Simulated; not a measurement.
HfS2:

```
Hf S
1.0
     3.63966    0.00000    0.00000
    -1.81983    3.15204    0.00000
     0.00000    0.00000    6.05556
Hf S
1 2
Direct
  0.00000 0.00000 0.00000
  0.33333 0.66667 0.23605
  0.66667 0.33333 0.76395
```

The cell is a database's computed one.

Base run:

- Program: an electronic-structure code
- Functional: PBEsol
- Potentials or basis: all-electron LAPW, scalar-relativistic
- Cutoff: 234 eV (chosen from the basis error)
- Basis error allowed: 0.002 eV/atom
- k mesh: 8 × 8 × 5
- Occupations: fermi-dirac, width 0.05 eV
- Spin: no spin polarisation

Its results: band gap on the k mesh 1.11 eV, indirect (least direct gap 1.84 eV); pressure -1.4 GPa; largest force 0.011 eV/Å.

The run is repeated on the same cell with these changes: hubbard terms from none to Hf d U = 6 eV. What comes out?

Band gap on the k mesh 2.18 eV, indirect (least direct gap 2.88 eV); pressure 5.0 GPa; largest force 0.419 eV/Å.

The U term pushes filled and empty states of the shell apart.

Caveats: spin-orbit coupling is left out, which moves the levels of the heavy elements; an odd mesh through Γ misses points on the zone boundary, where band edges often lie; this functional lacks dispersion, which binds the layers, so the pressure and a relaxed spacing across them are unreliable; U is the effective U less J, on atomic orbitals that reach past the spheres (some runs).

Of two timed runs behind this (inputs of 3 atoms), the shorter took 24 s of wall time and the longer 28 s, on 2 threads of Intel Xeon at 2.5 GHz (Skylake/Cascade Lake). Launch command: `dft run input.yaml --threads 2 --pin off --max-ram 8192MiB --backend cpu --events-out ev --progress --plain --runs-dir out`. The hosts were shared with other jobs. The program was a development build.
